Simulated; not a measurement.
Pb: the effect of functional

Pb:

```
Pb
1.0
     0.00000    2.47502    2.47502
     2.47502    0.00000    2.47502
     2.47502    2.47502    0.00000
Pb
1
Direct
  0.00000 0.00000 0.00000
```

Alike in all runs:

```yaml
Program: an electronic-structure code
Task: band structure
Potentials_or_basis: all-electron LAPW, scalar-relativistic
Cutoff: 154 eV (chosen from the basis error)
Basis_error_allowed: 0.001 eV/atom
k_mesh: 9 × 9 × 9
Occupations: fermi-dirac, width 0.05 eV
Spin: no spin polarisation
```

```tsv
functional	pressure (GPa)
PBEsol	-0.6
LDA	?
r2SCAN	1.1
```

Problem. What does the run with functional LDA give?

Solution. Pressure -2.2 GPa.

Runs at the PBE level aren't shown here.

Time and hardware: 3 timed runs behind this took 4.5 to 6.6 s of wall time each, on one thread of Arm Neoverse V2. The hosts were shared with other jobs. The program was a development build.
